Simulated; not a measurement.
Space group P3m1 (No. 156). a = 3.304 Å, b = 3.304 Å, c = 10.831 Å, α = 90.00°, β = 90.00°, γ = 120.00°
| atom | site | symmetry | x | y | z |
| --- | --- | --- | --- | --- | --- |
| In | 1a | 3m. | 0.0000 | 0.0000 | 0.9983 |
| Ga | 1c | 3m. | 0.6667 | 0.3333 | 0.2592 |
| Ga | 1c | 3m. | 0.6667 | 0.3333 | 0.7380 |
| Ga | 1a | 3m. | 0.0000 | 0.0000 | 0.4985 |
| N | 1c | 3m. | 0.6667 | 0.3333 | 0.0796 |
| N | 1c | 3m. | 0.6667 | 0.3333 | 0.5561 |
| N | 1a | 3m. | 0.0000 | 0.0000 | 0.3166 |
| N | 1a | 3m. | 0.0000 | 0.0000 | 0.7955 |

Equation of state of this InGa3N4 structure (not necessarily the ground state), with shape and atoms relaxed at each volume where symmetry leaves them free. Method: DFT PBE, scalar-relativistic, plane waves, PAW.

Settings: cutoff 420 eV, Γ-centred mesh 12×12×4 on the computed 8-atom cell, Gaussian smearing of 0.02 eV; no spin polarisation.

```tsv
V (Å³/atom)	E − E(largest V) (meV/atom)	P (GPa)	gap on mesh (eV)
11.260	59.80	26.07	1.01
11.644	7.44	17.87	0.91
12.028	-26.80	10.91	0.81
12.412	-45.68	5.01	0.70
12.796	-51.51	0.00	0.59
13.179	-46.26	-4.25	0.48
13.563	-31.64	-7.86	0.37
14.075	0.00	-11.81	0.23
```

Problem. Fit a third-order Birch–Murnaghan equation to E(V).

Solution. V0 = 12.80 Å³/atom, B0 = 153 GPa, B0' = 4.5.

Wall times with 8 atoms in the input, where recorded: PBE fixed-volume relaxation (7 runs), 51 to 99 s each; PBE cell relaxation, 76 s. They ran on 2 threads of Arm Neoverse V1. The times give a sense of scale, and aren't a controlled comparison. The hosts were shared, and the program was a development build.
